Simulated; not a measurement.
The system is NiHg4.

```
Hg Ni
1.0
    -3.04712    3.04712    3.04712
     3.04712   -3.04712    3.04712
     3.04712    3.04712   -3.04712
Hg Ni
4 1
Direct
  0.00000 0.50000 0.00000
  0.50000 0.50000 0.50000
  0.50000 0.00000 0.00000
  0.00000 0.00000 0.50000
  0.00000 0.00000 0.00000
```

The cell comes from a database or a generator and needn't be the stable form of this composition.

```yaml
Program: an electronic-structure code
Task: single point
Functional: PBE
Potentials_or_basis: built-in PAW
Cutoff: "420 eV (not typed: the program's choice for these potentials)"
k_mesh: 6 × 6 × 6
Occupations: fermi-dirac, width 0.05 eV
Spin: collinear spin, ferromagnetic start
Starting_moments: "[0.0, 0.0, 0.0, 0.0, 1.0] μB"
```

On this cell: pressure 2.2 GPa; largest force zero by symmetry; net moment 0.00 μB per cell; band gap on the k mesh none (metal or under the smearing width).

The same run follows on a disturbed copy (atoms moved at random, drawn with an rms of 0.05 Å):

```xyz
5
Lattice="-3.0471 3.0471 3.0471 3.0471 -3.0471 3.0471 3.0471 3.0471 -3.0471" Properties=species:S:1:pos:R:3 pbc="T T T"
Hg    1.5324   -1.4899    1.5398
Hg    1.5442    1.4704    1.5187
Hg   -1.5146    1.5910    1.5360
Hg    1.5372    1.5534   -1.5251
Ni   -0.0122    0.0117    0.0018
```

Task: What does the disturbed cell give?

Result: The energy (extrapolated to zero smearing) moves by +3.6 meV/atom; pressure 2.3 GPa; largest force 0.329 eV/Å; net moment 0.00 μB per cell; band gap on the k mesh none (metal or under the smearing width).

Forces in eV/Å, atoms in the order of the input:
```
Hg   0.018 -0.219  0.005
Hg   0.029  0.316  0.086
Hg   0.086 -0.190 -0.085
Hg  -0.087  0.016  0.046
Ni  -0.046  0.076 -0.052
```

Stress tensor (GPa, compression positive):
```
 2.25  0.02 -0.01
 0.02  2.40 -0.02
-0.01 -0.02  2.25
```

Caveats: the starting moments weren't kept.

Of two timed runs behind this (PBE single point; inputs of 5 atoms), the shorter took 11 s of wall time and the longer 2.6 min, on 2 threads of Arm Neoverse V1. Launch command: `dft run input.yaml --threads 2 --pin off --max-ram 5120MiB --backend cpu --events-out ev --progress --plain --runs-dir out`. The hosts were shared, and the program was a development build.
